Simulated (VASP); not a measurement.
GdCu2Si2:

```xyz
5
Lattice="-1.9610 1.9610 4.9965 1.9610 -1.9610 4.9965 1.9610 1.9610 -4.9965" Properties=species:S:1:pos:R:3 pbc="T T T"
Gd    0.0000    0.0000    0.0000
Si    0.0000    0.0000    3.6774
Si    0.0000    0.0000    6.3156
Cu    0.0000    1.9610    2.4983
Cu    1.9610    0.0000    2.4983
```

Base run:

| Quantity | Value |
| --- | --- |
| Program | VASP 6.6.1 |
| Functional | PBEsol |
| Potentials or basis | VASP PAW PBE potentials, release 64 (Gd, Si, Cu) |
| Cutoff | 520 eV |
| k mesh | 12 × 12 × 12 |
| Occupations | fermi-dirac, width 0.05 eV |
| Spin | collinear spin, ferromagnetic start |
| Starting moments | [7.0, 0.0, 0.0, 0.0, 0.0] μB |
| Hubbard terms | Gd f U = 6.0 eV |

Its results: band gap on the k mesh none (metal or under the smearing width); pressure 3.4 GPa; net moment 7.09 μB per cell; site moments Gd +6.91; Si -0.02; Cu -0.01 μB; largest force 1.990 eV/Å.

**Question.** The run is repeated on the same cell with these changes: k mesh from 12 × 12 × 12 to 4 × 4 × 4. What comes out?

**Answer.** Band gap on the k mesh none (metal or under the smearing width); pressure 3.0 GPa; net moment 7.20 μB per cell; site moments Gd +6.93; Si -0.01; Cu -0.01 μB; largest force 2.023 eV/Å.

Caveats: some runs use coarse meshes; the PAW data sets were made with another functional, which shifts forces and pressure a little; spin-orbit coupling is left out, which moves the levels of the heavy elements.

Timing: of two timed runs behind this (inputs of 5 atoms), the shorter needed 2.5 min of wall time and the longer 31 min, on one MPI rank of Intel Xeon 6975P-C (Granite Rapids). Launch command: `mpirun -np 1 vasp_std > vasp.out`. The hosts were shared with other jobs.
